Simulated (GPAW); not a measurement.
The system is ZrSe2.

```
Zr Se
1.0
     3.79800    0.00000    0.00000
    -1.89900    3.28916    0.00000
     0.00000    0.00000    6.19200
Zr Se
1 2
Direct
  0.00000 0.00000 0.00000
  0.66667 0.33333 0.75000
  0.33333 0.66667 0.25000
```

| Quantity | Value |
| --- | --- |
| Program | GPAW 26.7.0 |
| Task | relaxation of cell and atoms |
| Functional | PBE |
| Dispersion | D3(BJ) |
| Potentials or basis | GPAW PAW data sets (gpaw-data 1.2.1) |
| Cutoff | 600 eV |
| Basis | pw |
| k mesh | 6 × 6 × 3 |
| Occupations | fermi-dirac, width 0.05 eV |
| Spin | no spin polarisation |

At the start: pressure -0.7 GPa; volume 25.78 Å³/atom.

Question: How do energy, volume and symmetry change on relaxing?

Answer: Over 8 steps the energy falls by 9.7 meV/atom and the volume is 24.20 Å³/atom (-6.1 %); space group P-3m1 (No. 164, to 0.05 Å).

The path:
| step | energy change (eV) | largest force (eV/Å) | pressure (GPa) | volume (Å³) |
| --- | --- | --- | --- | --- |
| 1 | 0.0000 | 0.2616 | -0.68 | 77.35 |
| 2 | -0.0028 | 0.2355 | -0.72 | 77.23 |
| 3 | -0.0199 | 0.0700 | -1.00 | 75.46 |
| 4 | -0.0210 | 0.0471 | -0.80 | 75.23 |
| 5 | -0.0233 | 0.0600 | 0.12 | 74.16 |
| 6 | -0.0237 | 0.0647 | 0.17 | 74.07 |
| 7 | -0.0282 | 0.0737 | 0.54 | 72.55 |
| 8 | -0.0291 | 0.0367 | 0.27 | 72.61 |

Final structure:
```xyz
3
Lattice="3.7369 0.0000 0.0000 -1.8684 3.2362 0.0000 0.0000 0.0000 6.0038" Properties=species:S:1:pos:R:3 pbc="T T T"
Zr    0.0000    0.0000    0.0000
Se    1.8684    1.0787    4.4136
Se    0.0000    2.1575    1.5902
```

Caveat: the real-space grid changes only in steps as the cell moves.

Timing: the PBE+D3(BJ) cell relaxation behind this (3 atoms in its input) took 99 s of wall time on one thread of AMD EPYC 7R43 (Zen 3). The host was shared, so the time is rough.
